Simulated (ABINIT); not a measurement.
SrC2:

```
Sr C
1.0
    -2.05715    2.05715    3.38300
     2.05715   -2.05715    3.38300
     2.05715    2.05715   -3.38300
Sr C
1 2
Direct
  0.00000 0.00000 0.00000
  0.58800 0.58800 0.00000
  0.41200 0.41200 0.00000
```

Base run:

```yaml
Program: ABINIT 10.8.3 (patched build)
Functional: PBEsol
Potentials_or_basis: PseudoDojo NC SR PBEsol v0.4.1 standard
Cutoff: 1116 eV
k_mesh: 9 × 9 × 9
Occupations: fermi-dirac, width 0.05 eV
Spin: no spin polarisation
```

Its results: band gap on the k mesh 1.84 eV, indirect (least direct gap 2.61 eV); pressure 5.2 GPa; largest force 6.851 eV/Å.

Q: The run is repeated on the same cell with these changes: functional from PBEsol to LDA; potentials or basis from PseudoDojo NC SR PBEsol v0.4.1 standard to JTH PAW LDA v2.0; cutoff from 1116 eV to 517 eV. What comes out?

A: Band gap on the k mesh 1.81 eV, indirect (least direct gap 2.58 eV); pressure 2.7 GPa; largest force 6.207 eV/Å.

Caveats: forces of over 1 eV/Å show positions far from the minimum, so gaps and moduli don't describe the material at rest; the atomic spheres overlap (some runs).

A k mesh can miss the band edges.

Wall-clock times with 3 atoms in the input: LDA band structure, 23 s; PBEsol band structure, 77 s. They ran on 4 MPI ranks of Arm Neoverse V2. Launch command: `mpirun --bind-to none -np 4 abinit run.abi > log 2>&1`. Each time covers all that its run computed. The hosts were shared, so the times are rough.
